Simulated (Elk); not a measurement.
A run of Elk 11.2.3 (patched build):

Contents of elk.in:

```
tasks
  0
  205
  230

xctype
  3

rgkmax
  7.0

gmaxvr
  12.0

lmaxo
  7

nempty
  8

epspot
  1e-07

epsengy
  1e-05

maxscl
  120

stype
  3

swidth
  0.001837466

ngridq
  1 1 1

lmaxi
  2

phwrite
  1
  0.0 0.0 0.0

sppath
  './'

avec
  5.56524343702 0.00000000000 0.00000000000
  0.00000000000 5.56524343702 0.00000000000
  0.00000000000 0.00000000000 5.56524343702

atoms
  2
  'Zn.in'
  1
  0.5000000000 0.5000000000 0.5000000000   0.000 0.000 0.000
  'Cu.in'
  1
  0.0000000000 0.0000000000 0.0000000000   0.000 0.000 0.000

ngridk
  6 6 6
```

File Zn.in:

```
 'Zn'                                       : spsymb
 'zinc'                                     : spname
  -30.0000                                  : spzn
   119233.3130                              : spmass
  0.365148E-06    2.3000    37.9880    500    : rminsp, rmt, rmaxsp, nrmt
  10                                        : nstsp
   1   0   1   2.00000  T                   : nsp, lsp, ksp, occsp, spcore
   2   0   1   2.00000  T
   2   1   1   2.00000  T
   2   1   2   4.00000  T
   3   0   1   2.00000  T
   3   1   1   2.00000  F
   3   1   2   4.00000  F
   3   2   2   4.00000  F
   3   2   3   6.00000  F
   4   0   1   2.00000  F
   1                                        : apword
    0.1500   0  F                           : apwe0, apwdm, apwve
   0                                        : nlx
   5                                        : nlorb
   0   2                                    : lorbl, lorbord
    0.1500   0  F                           : lorbe0, lorbdm, lorbve
    0.1500   1  F
   1   2                                    : lorbl, lorbord
    0.1500   0  F                           : lorbe0, lorbdm, lorbve
    0.1500   1  F
   2   2                                    : lorbl, lorbord
    0.1500   0  F                           : lorbe0, lorbdm, lorbve
    0.1500   1  F
   1   2                                    : lorbl, lorbord
    0.1500   0  F                           : lorbe0, lorbdm, lorbve
   -3.0221   0  T
   2   2                                    : lorbl, lorbord
    0.1500   0  F                           : lorbe0, lorbdm, lorbve
   -0.3778   0  T
```

Cu.in

```
 'Cu'                                       : spsymb
 'copper'                                   : spname
  -29.0000                                  : spzn
   115837.2717                              : spmass
  0.371391E-06    2.3000    42.9740    500    : rminsp, rmt, rmaxsp, nrmt
  10                                        : nstsp
   1   0   1   2.00000  T                   : nsp, lsp, ksp, occsp, spcore
   2   0   1   2.00000  T
   2   1   1   2.00000  T
   2   1   2   4.00000  T
   3   0   1   2.00000  T
   3   1   1   2.00000  F
   3   1   2   4.00000  F
   3   2   2   4.00000  F
   3   2   3   6.00000  F
   4   0   1   1.00000  F
   1                                        : apword
    0.1500   0  F                           : apwe0, apwdm, apwve
   0                                        : nlx
   5                                        : nlorb
   0   2                                    : lorbl, lorbord
    0.1500   0  F                           : lorbe0, lorbdm, lorbve
    0.1500   1  F
   1   2                                    : lorbl, lorbord
    0.1500   0  F                           : lorbe0, lorbdm, lorbve
    0.1500   1  F
   2   2                                    : lorbl, lorbord
    0.1500   0  F                           : lorbe0, lorbdm, lorbve
    0.1500   1  F
   1   2                                    : lorbl, lorbord
    0.1500   0  F                           : lorbe0, lorbdm, lorbve
   -2.6152   0  T
   2   2                                    : lorbl, lorbord
    0.1500   0  F                           : lorbe0, lorbdm, lorbve
   -0.1918   0  T
```

Potentials or basis: APW+lo light.

Run with:

```bash
$ OMP_NUM_THREADS=2 elk
```

Hardware: 2 threads of AMD EPYC 7R43 64-Core Processor (Zen 3), with other jobs on the host.

Task: How long does it take, and how much memory?

Result: It took 6.3 min on 2 threads of AMD EPYC 7R43 64-Core Processor (Zen 3) (shared host), peak memory 0.17 GiB. Counts: scf iterations 19, k points 20, basis 125.
